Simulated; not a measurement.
A vibration from a frozen displacement in GaAs

Computed with an electronic-structure code, DFT PBE, scalar-relativistic, plane waves, PAW. Settings: plane waves to 420 eV, k-mesh 6×6×6 (Γ-centred), Gaussian smearing 0.03 eV. No spin polarisation. Energies are free energies at this smearing, counted from the undisturbed cell; pressure is positive in compression.

The undisturbed cell (relaxed at this level):

```
CELL_PARAMETERS angstrom
5.74538 0.00000 0.00000
0.00000 -5.74538 0.00000
0.00000 0.00000 -5.74538
ATOMIC_POSITIONS crystal
Ga 0.00000 0.00000 0.00000
Ga 0.50000 0.50000 0.00000
Ga 0.50000 0.00000 0.50000
Ga 0.00000 0.50000 0.50000
As 0.75000 0.75000 0.75000
As 0.25000 0.25000 0.75000
As 0.25000 0.75000 0.25000
As 0.75000 0.25000 0.25000
```

Atom 1 (Ga) is moved by x along the Cartesian unit vector (-0.707, 0.707, 0.000); the cell and all other atoms stay fixed. The cell's volume is 189.65 Å³; the moved atoms weigh 69.723 u together and the others 508.855 u.

| x (Å) | ΔE (meV/cell) | total force on the moved atoms along the move (eV/Å) | pressure (GPa) |
| --- | --- | --- | --- |
| -0.1000 | 43.50 | 0.8731 | 0.0696 |
| -0.0600 | 15.62 | 0.5214 | 0.0204 |
| 0.0000 | 0.00 | 0.0000 | -0.0066 |
| 0.0400 | 6.94 | -0.3470 | 0.0053 |
| 0.0800 | 27.80 | -0.6966 | 0.0417 |

What frequency belongs to this motion?

The force constant is k = −dF/dx = 8.682 eV/Å², from the parabola through x = -0.0600, 0 and 0.0400. In every cell the moved atoms swing against the rest, so the mass is μ = m₁m₂/(m₁ + m₂) = 61.321 u, and ν̃ = 521.5 cm⁻¹ × √(|k|/μ) = 196 cm⁻¹. The pattern needn't be a normal mode: ν̃² is then a weighted mean of the squared nonzero frequencies at the zone centre of this cell, taken without macroscopic field, so it lies between the lowest and the highest of them.

How far does the harmonic law reach?

At x = -0.100 Å, kx²/2 = 43.41 meV against the computed 43.50 meV (+0.2 %): the well is still close to harmonic there.

Timing: 5 of the runs behind this (PBE single point; inputs of 8 atoms) needed 17 to 69 s of wall time each (median 50 s), on one thread of Intel Xeon Platinum 8375C (Ice Lake). Launch command: `dft run input.yaml --threads 1 --pin off --max-ram 2560MiB --backend cpu --events-out ev --progress --plain --runs-dir out`. The hosts were shared, so the times are rough. The program was a development build.
